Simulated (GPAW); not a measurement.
# Zn2SeS: relaxation of cell and atoms with PBEsol

Zn2SeS:

```
Se Zn S
1.0
     3.90929    0.00000    0.00000
     0.00000    3.90929    0.00000
     0.00000    0.00000    5.52212
Se Zn S
1 2 1
Direct
  0.00000 0.00000 0.50000
  0.00000 0.50000 0.23694
  0.50000 0.00000 0.76306
  0.50000 0.50000 0.00000
```

The cell comes from a database or a generator and needn't be the stable form of this composition.

```yaml
Program: GPAW 26.7.0
Task: relaxation of cell and atoms
Functional: PBEsol
Potentials_or_basis: PAW data sets generated in the run's folder for this functional
Cutoff: 600 eV
Basis: pw
k_mesh: 5 × 5 × 4
Occupations: fermi-dirac, width 0.05 eV
Spin: no spin polarisation
Target_pressure: 5 GPa
Maxiter: 150
Optimizer: BFGS
Fmax: 0.02 eV/Å
Max_steps: 60
Target_pressure: 5 GPa
Convergence: density=1e-05 forces=0.0001
```

```json
{"Relaxed volume": "19.51 Å³/atom", "Relaxed cell": "a = 3.809 Å, b = 3.809 Å, c = 5.377 Å, α = 90.00°, β = 90.00°, γ = 90.00°", "Space group after relaxing (to 0.05 Å)": "P-4m2 (No. 115)", "Energy change on relaxing (the enthalpy is what falls)": "+17.3 meV/atom", "Ionic steps": "6", "Pressure after relaxing": "5.0 GPa", "Largest force after relaxing": "0.007 eV/Å", "Band gap on the k mesh": "1.79 eV, direct"}
```

Forces on the atoms (eV/Å):
```
Se   0.000  0.000  0.000
Zn   0.000  0.000 -0.007
Zn   0.000  0.000  0.007
S    0.000  0.000  0.000
```

Stress tensor (GPa, compression positive):
```
5.07 0.00 0.00
0.00 5.07 0.00
0.00 0.00 4.97
```

The path:
```csv
step,energy change (eV),largest force (eV/Å),pressure (GPa),volume (Å³)
1,0.0000,0.0007,-1.19,84.39
2,-0.0039,0.0052,-0.60,83.66
3,0.0847,0.0434,5.60,77.58
4,0.0670,0.0332,4.96,78.11
5,0.0680,0.0284,4.99,78.08
6,0.0693,0.0069,5.04,78.03
```

Final structure:
```xyz
4
Lattice="3.8093 0.0000 0.0000 0.0000 3.8093 0.0000 0.0000 0.0000 5.3774" Properties=species:S:1:pos:R:3 pbc="T T T"
Se    0.0000    0.0000    2.6887
Zn    0.0000    1.9047    1.2706
Zn    1.9047    0.0000    4.1068
S     1.9047    1.9047    0.0000
```

Levels at points of the mesh, in eV from the valence-band top:
```csv
k point,band 15,band 16,band 17,band 18,band 19,band 20,band 21,band 22
"(0.00, 0.00, 0.00)",-2.65,-0.06,0.00,0.00,1.79,2.84,3.53,5.91
"(0.00, 0.00, 0.50)",-1.87,-1.87,-1.13,-1.13,3.81,3.81,4.40,4.57
```

Wall time 4.2 min on 1 thread of Arm Neoverse N1, with other jobs on the host, peak memory 0.25 GiB.

Caveat: the real-space grid changes only in steps as the cell moves. Expect the measured gap to be larger: semilocal functionals such as PBEsol lack the derivative discontinuity.
